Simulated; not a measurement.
Rough cost of magnetic runs on MgPd (Pm-3m), 1 thread of Arm Neoverse V1, on a shared host.

```xyz
2
Lattice="3.1600 0.0000 0.0000 0.0000 3.1600 0.0000 0.0000 0.0000 3.1600" Properties=species:S:1:pos:R:3 pbc="T T T"
Mg    0.0000    0.0000    0.0000
Pd    1.5800    1.5800    1.5800
```

```json
{"run": "LAPW: total moment held at 1 μB", "functional, mesh": "PBE, 10×10×10", "k points solved": "56", "bands": "19", "iterations": "9", "wall time (s)": "16", "peak memory (GiB)": "0.4"}
{"run": "PAW: total moment held at 1.4 μB", "functional, mesh": "PBE, 10×10×10", "k points solved": "56", "bands": "19", "iterations": "9", "wall time (s)": "5.8", "peak memory (GiB)": "0.31"}
{"run": "PAW: field of 200 T on the spins", "functional, mesh": "PBE, 10×10×10", "k points solved": "56", "bands": "19", "iterations": "15", "wall time (s)": "6.3", "peak memory (GiB)": "0.3"}
{"run": "PAW: total moment held at 0.2 μB", "functional, mesh": "PBE, 10×10×10", "k points solved": "56", "bands": "19", "iterations": "9", "wall time (s)": "4.9", "peak memory (GiB)": "0.3"}
{"run": "LAPW: total moment held at 0 μB", "functional, mesh": "PBE, 10×10×10", "k points solved": "56", "bands": "18", "iterations": "8", "wall time (s)": "10", "peak memory (GiB)": "0.38"}
{"run": "PAW: total moment held at 0.5 μB", "functional, mesh": "PBE, 10×10×10", "k points solved": "56", "bands": "19", "iterations": "10", "wall time (s)": "7", "peak memory (GiB)": "0.31"}
{"run": "LAPW: field of 200 T on the spins", "functional, mesh": "PBE, 10×10×10", "k points solved": "56", "bands": "19", "iterations": "14", "wall time (s)": "21", "peak memory (GiB)": "0.4"}
{"run": "PAW: total moment held at 0.1 μB", "functional, mesh": "PBE, 10×10×10", "k points solved": "56", "bands": "19", "iterations": "10", "wall time (s)": "5.3", "peak memory (GiB)": "0.3"}
{"run": "LAPW: total moment held at 1.4 μB", "functional, mesh": "PBE, 10×10×10", "k points solved": "56", "bands": "19", "iterations": "8", "wall time (s)": "15", "peak memory (GiB)": "0.39"}
```

Roughly how much dearer is an iteration by LAPW than by PAW among the runs with the first row's mesh and spin treatment (collinear)?

About 3 times (medians of wall time over iterations; times from a shared host are rough).
